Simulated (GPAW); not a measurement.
# TiMoC2 (R-3m) in GPAW: band structure with LDA

Aim: the band structure of TiMoC2 with LDA.

All numbers are computed with GPAW 26.7.0; they aren't measurements. Logs are shortened: lines on timing, memory, paths and dates and some standing lists are left out, and cuts for length are marked. The log counts tension as positive stress, the text compression.

### Step 1. The structure

The structure is trigonal, space group R-3m (No. 166). Conventional cell: a = 3.064 Å, b = 3.064 Å, c = 15.170 Å, α = 90.00°, β = 90.00°, γ = 120.00°. Mo (site symmetry -3m) has 6 C at 2.19 Å as nearest neighbours. Ti (site symmetry -3m) has 6 C at 2.16 Å as nearest neighbours. C (site symmetry 3m) has 3 Ti at 2.16 Å and 3 Mo at 2.19 Å as nearest neighbours.

The cell comes from a database or a generator and needn't be the stable form of this composition.

### Step 2. Band structure, LDA

run.py reads:

```python
from ase import Atoms
from ase.dft.bandgap import bandgap
from ase.io import write
from ase.units import GPa
from gpaw import GPAW, PW

atoms = Atoms(['Mo', 'Ti', 'C', 'C'],
              cell=[[1.5320962146, 0.8845561619, 5.0567002039],
                    [-1.5320962146, 0.8845561619, 5.0567002039],
                    [0.0, -1.7691123239, 5.0567002039]],
              scaled_positions=[[0.5, 0.5, 0.5],
                                [0.0, 0.0, 0.0],
                                [0.25147, 0.25147, 0.25147],
                                [0.74853, 0.74853, 0.74853]],
              pbc=True)

calc = GPAW(mode=PW(800),
            xc='LDA',
            kpts={'size': (7, 7, 7), 'gamma': True},
            occupations={'name': 'fermi-dirac', 'width': 0.05},
            nbands=33,
            convergence={'density': 1e-05, 'energy': 1e-05},
            maxiter=150,
            txt='gpaw.txt')
atoms.calc = calc
energy = atoms.get_potential_energy()
forces = atoms.get_forces()
stress = atoms.get_stress()
calc.write('gs.gpw')
write('result.traj', atoms)
print(f'Energy: {energy:.6f} eV')
print('Forces (eV/A):')
print(forces.round(4))
print('Stress (GPa):', (stress / GPa).round(3))
print('Fermi level:', round(calc.get_fermi_level(), 4), 'eV')
print(f'Gap: {bandgap(calc)[0]:.4f} eV, direct: {bandgap(calc, direct=True)[0]:.4f} eV')

path = atoms.cell.bandpath('GLB1,BZGX,QFP1Z,LP', npoints=60, eps=1e-4)
bs_calc = calc.fixed_density(kpts=path, symmetry='off', nbands=47,
                             convergence={'bands': 'CBM+6.0', 'eigenstates': 1e-6}, txt='bands.txt')
bs = bs_calc.band_structure()
bs.write('bs.json')
print(f'Gap on the path: {bandgap(bs_calc)[0]:.4f} eV')
```

Potentials or basis: the program's PAW data sets (release 1.2.1) made for this functional, pw.

Command:

```console
$ OMP_NUM_THREADS=1 python run.py
```

gpaw.txt:

```text
__  _  _
 | _ |_)|_||  |
 |__||  | ||/\| - 26.7.0

Input parameters:
  mode=PW(ecut=800.0),
  convergence={'density': 1e-05, 'energy': 1e-05},
  kpts=MonkhorstPack(size=(7, 7, 7), gamma=True),
  maxiter=150,
  nbands=33,
  occupations=Occupations(name='fermi-dirac', width=0.05),
  xc=XC(name='LDA')

Diagonalizing LCAO Hamiltonian
Converting LCAO to pw mode

       C

       Mo

       C

       Ti

Atoms  # Å, Bohr magnetons
|   | symbol |         x |         y |         z |    initial magnetic moments |
|---|--------|-----------|-----------|-----------|-----------------------------|
| 0 |     Mo |  0.000000 | -0.000000 |  7.585050 | ( 0.0000,  0.0000,  0.0000) |
| 1 |     Ti |  0.000000 |  0.000000 |  0.000000 | ( 0.0000,  0.0000,  0.0000) |
| 2 |      C | -0.000000 | -0.000000 |  3.814825 | ( 0.0000,  0.0000,  0.0000) |
| 3 |      C | -0.000000 | -0.000000 | 11.355275 | ( 0.0000,  0.0000,  0.0000) |

Unit cell  # Å
| periodic |         x |         y |        z |  lengths |    angles |
|----------|-----------|-----------|----------|----------|-----------|
|      yes |  1.532096 |  0.884556 | 5.056700 | 5.357236 | 33.235631 |
|      yes | -1.532096 |  0.884556 | 5.056700 | 5.357236 | 33.235631 |
|      yes |  0.000000 | -1.769112 | 5.056700 | 5.357236 | 33.235631 |

Number of symmetries: 12
Symmetry operations  # r_c * U_cc + t_c -> r_c
|    | kind |            matrix            |
|----|------|------------------------------|
|  0 |  E   |  1, 0, 0,  0, 1, 0,  0, 0, 1 |
|  1 |  σ   |  1, 0, 0,  0, 0, 1,  0, 1, 0 |
|  2 |  σ   |  0, 1, 0,  1, 0, 0,  0, 0, 1 |
|  3 |  C3  |  0, 1, 0,  0, 0, 1,  1, 0, 0 |
|  4 |  C3  |  0, 0, 1,  1, 0, 0,  0, 1, 0 |
|  5 |  σ   |  0, 0, 1,  0, 1, 0,  1, 0, 0 |
|  6 |  C2  |  0, 0,-1,  0,-1, 0, -1, 0, 0 |
|  7 |  S6  |  0, 0,-1, -1, 0, 0,  0,-1, 0 |
|  8 |  S6  |  0,-1, 0,  0, 0,-1, -1, 0, 0 |
|  9 |  C2  |  0,-1, 0, -1, 0, 0,  0, 0,-1 |
| 10 |  C2  | -1, 0, 0,  0, 0,-1,  0,-1, 0 |
| 11 |  i   | -1, 0, 0,  0,-1, 0,  0, 0,-1 |

BZ-sampling:
  Number of BZ points: 343
  Number of IBZ points: 44

  Monkhorst-Pack size: [7, 7, 7]
  Monkhorst-Pack shift: [0, 0, 0]

K-points  # in reciprocal-cell coordinates
|     |                                coordinates |     weight |
|-----|--------------------------------------------|------------|
|   0 | (  0.00000000,   0.00000000,   0.00000000) | 0.00291545 |
|   1 | (  0.14285714,   0.00000000,  -0.14285714) | 0.01749271 |
|   2 | (  0.14285714,   0.00000000,   0.00000000) | 0.01749271 |
|   3 | (  0.14285714,   0.14285714,  -0.14285714) | 0.01749271 |
|   4 | (  0.14285714,   0.14285714,   0.00000000) | 0.01749271 |
|   5 | (  0.14285714,   0.14285714,   0.14285714) | 0.00583090 |
|   6 | (  0.28571429,  -0.14285714,  -0.14285714) | 0.01749271 |
|   7 | (  0.28571429,   0.00000000,  -0.28571429) | 0.01749271 |
|   8 | (  0.28571429,   0.00000000,  -0.14285714) | 0.03498542 |
|   9 | (  0.28571429,   0.00000000,   0.00000000) | 0.01749271 |
| ... |                                            |            |
|  43 | (  0.42857143,   0.42857143,   0.42857143) | 0.00583090 |

Plane wave coefficients: 2129
Cutoff: 800.0 eV

Spin-components: 1 (collinear spins)
Bands:           33
Projectors:      22
Spin-degeneracy: 2
Datatype:        complex128

Parallelization:
  kpt:    1
  domain: 1
  band:   1

Density:
  Valence electrons: 34.0
  Components: 1
  Grid points: [35 35 35]
  Charge: 0.0  # |e|

Potential:
  Grid points: [35 35 35]

species:
  Mo:
    name:    Molybdenum
    Z:       42.0
    valence: 14
    core:    28
    charge:  0.0  # [|e|]
    compensation charges:
      type: gauss
      rc: 0.38  # [Å]
      lmax: 2
    cutoffs:
      filter: 2.16  # [Å]
      core: 1.42  # [Å]
    projectors
    | kind |    occ | energy [eV] | rcut [Å] |
    |------|--------|-------------|----------|
    |   4s |  2.000 |     -64.384 |    1.238 |
    |   5s |  1.000 |      -4.319 |    1.238 |
    |   4p |  6.000 |     -38.595 |    1.296 |
    |   5p |  0.000 |      -1.161 |    1.296 |
    |   4d |  5.000 |      -3.933 |    1.296 |
    |    d |        |      23.278 |    1.296 |

    Using partial waves for Mo as LCAO basis

  Ti:
    name:    Titanium
    Z:       22.0
    valence: 12
    core:    10
    charge:  0.0  # [|e|]
    compensation charges:
      type: gauss
      rc: 0.38  # [Å]
      lmax: 2
    cutoffs:
      filter: 2.23  # [Å]
      core: 1.02  # [Å]
    projectors
    | kind |    occ | energy [eV] | rcut [Å] |
    |------|--------|-------------|----------|
    |   3s |  2.000 |     -62.257 |    1.270 |
    |   4s |  2.000 |      -4.593 |    1.270 |
    |   3p |  6.000 |     -38.791 |    1.058 |
    |   4p |  0.000 |      -1.536 |    1.058 |
    |   3d |  2.000 |      -4.463 |    1.058 |
    |    d |        |      22.748 |    1.058 |

    Using partial waves for Ti as LCAO basis

  C:
    name:    Carbon
    Z:       6.0
    valence: 4
    core:    2
    charge:  0.0  # [|e|]
    compensation charges:
      type: gauss
      rc: 0.20  # [Å]
      lmax: 2
    cutoffs:
      filter: 1.14  # [Å]
      core: 1.14  # [Å]
    projectors
    | kind |    occ | energy [eV] | rcut [Å] |
    |------|--------|-------------|----------|
    |   2s |  2.000 |     -13.639 |    0.635 |
    |   2p |  2.000 |      -5.414 |    0.635 |
    |    s |        |      13.573 |    0.635 |
    |    p |        |      21.797 |    0.635 |
    |    d |        |       0.000 |    0.635 |

    Using partial waves for C as LCAO basis

Reference energy: -135231.367173  # eV

eigensolver:
  PPCG
  Converge bands: occupied
  niter=2

density mixing:
  MSR1-Mixer
  Pratt-step length: 0.05
  Maximum mixing coefficient: 0.75
  Old densities: 10
  SVD Regularization: 0.005
  Good broyden scale: 1.0
  Trust region scale: 1.0
  Backstep threshold: 4.0
  History deletion threshold: 6.0
  Fourier metric: weight=20.0, sigma=0.015

occupation numbers:
  Fermi-Dirac:
    width: 0.0500  # eV

poisson solver:
  ecut: 6400.0  # eV

xc functional:
  name: None

convergence criteria:
- Maximum integral of absolute [dens]ity change: 1e-05 electrons / valence electron
- Maximum [total energy] change in last 3 cyles: 1e-05 eV / valence electron
- Maximum integral of absolute [eigenst]ate change: 4e-08 eV^2 / valence electron
maximum number of iterations: 150

SCF iterations
|iter     | |      energy | eigst |  dens |
|---------|-|-------------|-------|-------|
|iter:   1| |  -50.015651 | +0.35 |       |
|iter:   2| |  -47.084212 | -1.59 | -0.77 |
|iter:   3| |  -42.674028 | -0.73 | -0.84 |
|iter:   4| |  -42.444876 | -2.20 | -1.38 |
|iter:   5| |  -42.374301 | -2.90 | -1.61 |
|iter:   6| |  -42.383056 | -2.95 | -1.84 |
|iter:   7| |  -42.376150 | -3.73 | -2.26 |
|iter:   8| |  -42.376160 | -5.18 | -3.13 |
|iter:   9| |  -42.376161c| -6.42 | -3.66 |
|iter:  10| |  -42.376161c| -7.71c| -4.32 |
|iter:  11| |  -42.376161c| -7.94c| -5.03c|

Converged in 11 steps
Energy contributions relative to reference atoms: (reference = -135231.367173)

Energy contributions:
  Kinetic:           5.176091
  Coulomb:         -12.807689
  Zero:             -0.188537
  External:          0.000000
  Xc:              -34.550087
  Entropy:          -0.011879
  Spinorbit:         0.000000
  ----------------------------
  Free energy:     -42.382101
  Extrapolated:    -42.376161

dipole moment: (-0.000000, 0.000000, -48.636974)  # |e|*Ang

Fermi level: 12.266
Eigenvalues  # (at kpt = [0.000, 0.000, 0.000])
| band index |      eig [eV] | occ [0-2] |
|------------|---------------|-----------|
|          0 |       -49.579 |     2.000 |
|        ... |               |           |
|          8 |        -1.238 |     2.000 |
|          9 |         2.438 |     2.000 |
|         10 |         4.777 |     2.000 |
|         11 |         7.404 |     2.000 |
|         12 |         7.404 |     2.000 |
|         13 |        10.891 |     2.000 |
[... 8 lines left out ...]
|         22 |        13.916 |     0.000 |
|         23 |        15.208 |     0.000 |
|        ... |               |           |
|         32 |        36.475 |     0.000 |

No gap
No difference between direct/indirect transitions

Forces  # eV/Ang
|        x |        y |        z |
|----------|----------|----------|
|  0.00000 |  0.00000 | -0.00000 |  # Mo   0
|  0.00000 |  0.00000 | -0.00000 |  # Ti   1
| -0.00000 |  0.00000 | -0.28077 |  # C    2
|  0.00000 | -0.00000 |  0.28077 |  # C    3

Stress tensor  # eV/Ang^3
|         x |        y |        z |
|-----------|----------|----------|
|  0.100480 | 0.000000 | 0.000000 |
| -0.000000 | 0.100480 | 0.000000 |
|  0.000000 | 0.000000 | 0.092418 |

# Writing to gs.gpw (mode='')
```

It took 5.3 min on 1 thread of Arm Neoverse V1, shared host; peak memory 0.49 GiB.

What came out:

* Free energy: -42.3821 eV
* Pressure: -15.7 GPa
* Largest force: 0.281 eV/Å
* Band gap along the path: none (metal or under the smearing width)

Forces in eV/Å, atoms in the order of the input:
```
Mo   0.000  0.000  0.000
Ti   0.000  0.000  0.000
C    0.000  0.000 -0.281
C    0.000  0.000  0.281
```

Stress tensor (GPa, compression positive):
```
-16.10   0.00   0.00
  0.00 -16.10   0.00
  0.00   0.00 -14.81
```

Levels at the corners of the path, in eV from the Fermi level:
```tsv
point	band 14	band 15	band 16	band 17	band 18	band 19	band 20	band 21
Γ	-1.37	-1.37	-1.30	0.17	0.17	0.24	0.33	0.33
L	-4.08	-3.82	-2.93	-0.69	0.30	1.31	2.32	2.46
B1	-4.38	-3.94	-3.66	0.37	0.63	1.27	1.87	2.64
B	-4.38	-3.94	-3.66	0.37	0.63	1.27	1.87	2.64
Z	-3.98	-2.77	-2.77	-0.70	-0.70	0.83	0.83	1.32
Γ	-1.37	-1.37	-1.30	0.17	0.17	0.24	0.33	0.33
X	-4.30	-4.08	-3.64	0.37	0.96	1.10	1.82	2.57
Q	-4.30	-4.08	-3.64	0.37	0.96	1.10	1.82	2.57
F	-4.33	-3.69	-1.25	-1.16	1.16	1.49	1.52	2.28
P1	-4.46	-3.67	-1.53	-1.31	1.16	1.36	1.83	2.37
Z	-3.98	-2.77	-2.77	-0.70	-0.70	0.83	0.83	1.32
L	-4.08	-3.82	-2.93	-0.69	0.30	1.31	2.32	2.46
P	-4.46	-3.67	-1.53	-1.31	1.16	1.36	1.83	2.37
```

Caveat: the program warned that so skewed a cell can give wrong results.
